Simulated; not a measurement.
Input of a run:

File input.yaml:

```yaml
crystal:
  lattice:
    - [3.4882679803, 0.0, 0.0]
    - [-1.7441339901, 3.0209286861, 0.0]
    - [0.0, 0.0, 6.18189375]
  atoms:
    - { symbol: Se, position: [0.6666666667, 0.3333333333, 0.24321068] }
    - { symbol: Ti, position: [0.3333333333, 0.6666666667, 0.9859768] }
    - { symbol: S, position: [0.0, 0.0, 0.77081351] }
hamiltonian:
  xc: pbesol
  pseudopotentials: { kind: paw }
  hubbard: { sites: [{ species: Ti, l: d, u_eff: 2.0 }] }
kpoints:
  mp_grid: { grid: [9, 9, 5] }
scf:
  occupations: { method: fermi_dirac, width: 0.05 }
output:
  forces: true
  stress: true
  eigenvalues: true
relax:
  f_tol: 0.01
  max_steps: 40
  cell: { stress_tol: 0.05 }
```

Potentials or basis: built-in PAW.

Launch:

```sh
$ dft run input.yaml --threads 2 --pin off --max-ram 5632MiB --backend cpu --events-out ev --progress --plain --runs-dir out
```

Predict the relaxed cell.

a = 3.449 Å, b = 3.449 Å, c = 5.940 Å, α = 90.00°, β = 90.00°, γ = 120.00°.

Predict the space group after relaxing (to 0.05 Å).

P3m1 (No. 156).

Estimate the band gap on the k mesh.

none (metal or under the smearing width).

Estimate the relaxed volume.

20.40 Å³/atom.

Final structure:
```cif
data_structure
_symmetry_space_group_name_H-M 'P 1'
_symmetry_Int_Tables_number 1
_cell_length_a 3.4489
_cell_length_b 3.4489
_cell_length_c 5.9403
_cell_angle_alpha 90.000
_cell_angle_beta 90.000
_cell_angle_gamma 120.000
_cell_volume 61.19
loop_
_atom_site_label
_atom_site_type_symbol
_atom_site_fract_x
_atom_site_fract_y
_atom_site_fract_z
_atom_site_occupancy
Se1 Se 0.66667 0.33333 0.25580 1
Ti1 Ti 0.33333 0.66667 0.98564 1
S1 S 0.00000 0.00000 0.75855 1
```

Caveat: this functional lacks dispersion, which binds the layers, so the pressure and a relaxed spacing across them are unreliable; U without spin polarisation on a metal has little footing; the PAW data sets come from PBE, with cores solved anew for the run's functional, which leaves a small shift of forces and pressure.

Timing: the PBEsol+U cell relaxation behind this (3 atoms in its input) took 30 s on 2 threads of Arm Neoverse V2, with a peak memory of 0.46 GiB. The host was shared with other jobs. The program was a development build.
